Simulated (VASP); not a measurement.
Wanted: the native input for a VASP 6.6.1 run.

* Task: relaxation of cell and atoms
* Functional: LDA
* Potentials or basis: VASP PAW LDA potentials, release 64 (Tl_d, Cl)
* Cutoff: 600 eV
* k mesh: 8 × 8 × 8
* Occupations: gaussian, width 0.01 eV
* Spin: no spin polarisation
* Dipole correction: no
* Further INCAR settings: ALGO = Normal; EDIFF = 1e-06; IBRION = 2; EDIFFG = -0.001; NSW = 80; ISIF = 3

The structure of TlCl lies in POSCAR:

```
TlCl
1.0
    0.0000000000      3.0984315553      3.0984315553
    3.0984315553      0.0000000000      3.0984315553
    3.0984315553      3.0984315553      0.0000000000
Tl Cl
1 1
Direct
    0.0000000000      0.0000000000      0.0000000000
    0.5000000000      0.5000000000      0.5000000000
```

The cell comes from a database or a generator and needn't be the stable form of this composition.

The cell isn't the ideal one: cell and atoms relaxed tightly for response.

These files were run (other wordings do the same):

INCAR

```
ALGO = Normal
EDIFF = 1E-6
EDIFFG = -0.001
ENCUT = 600
IBRION = 2
ISIF = 3
ISMEAR = 0
LASPH = True
LCHARG = False
LREAL = False
LWAVE = False
NELM = 100
NSW = 80
PREC = Accurate
SIGMA = 0.01
```

KPOINTS

```
k-points
0
Gamma
  8 8 8
```

Potentials or basis: VASP PAW LDA potentials, release 64 (Tl_d, Cl).

Run with:

```sh
$ cat potpaw_LDA.64/Tl_d/POTCAR potpaw_LDA.64/Cl/POTCAR > POTCAR
$ mpirun -np 1 vasp_std > vasp.out
```

Results of the run:

- Relaxed volume: 29.82 Å³/atom
- Relaxed cell: a = 4.386 Å, b = 4.386 Å, c = 4.386 Å, α = 60.00°, β = 60.00°, γ = 60.00°
- Space group after relaxing (to 0.05 Å): Fm-3m (No. 225)
- Energy gained by relaxing: 0.0 meV/atom
- Ionic steps: 4
- Pressure after relaxing: 0.0 GPa
- Band gap on the k mesh: 1.71 eV, direct

Caveat: spin-orbit coupling is left out, which as a rule narrows the gap of such compounds by several tenths of an eV.

It took 39 s on 1 thread of Intel(R) Xeon(R) Platinum 8375C CPU @ 2.90GHz (Ice Lake), with other jobs on the host, peak memory 0.2 GiB.
